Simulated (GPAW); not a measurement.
Crystal: SnTe.

```
CELL_PARAMETERS angstrom
0.00000 3.61115 3.61115
3.61115 0.00000 3.61115
3.61115 3.61115 0.00000
ATOMIC_POSITIONS crystal
Te 0.25000 0.25000 0.25000
Sn 0.00000 0.00000 0.00000
```

Measurements of this composition are mostly on another form, of space group No. 225.

```yaml
Program: GPAW 26.7.0
Task: relaxation of cell and atoms
Functional: PBEsol
Potentials_or_basis: PAW data sets generated in the run's folder for this functional
Cutoff: 600 eV
Basis: pw
k_mesh: 7 × 7 × 7
Occupations: fermi-dirac, width 0.05 eV
Spin: no spin polarisation
```

At the start: pressure -1.5 GPa; volume 47.09 Å³/atom.

Problem. How do energy, volume and symmetry change on relaxing?

Solution. Over 3 steps the energy falls by 13.4 meV/atom and the volume is 44.07 Å³/atom (-6.4 %); space group F-43m (No. 216, to 0.05 Å).

The path:
```csv
step,energy change (eV),largest force (eV/Å),pressure (GPa),volume (Å³)
1,0.0000,0.0000,-1.50,94.18
2,-0.0076,0.0000,-1.30,93.29
3,-0.0269,0.0000,0.07,88.15
```

Final structure:
```xyz
2
Lattice="0.0000 3.5323 3.5323 3.5323 0.0000 3.5323 3.5323 3.5323 0.0000" Properties=species:S:1:pos:R:3 pbc="T T T"
Te    1.7662    1.7662    1.7662
Sn    0.0000    0.0000    0.0000
```

Caveat: the real-space grid changes only in steps as the cell moves.

The PBEsol cell relaxation behind this (2 atoms in its input) took 62 s (wall time) on one thread of Arm Neoverse V2. The host was shared with other jobs.
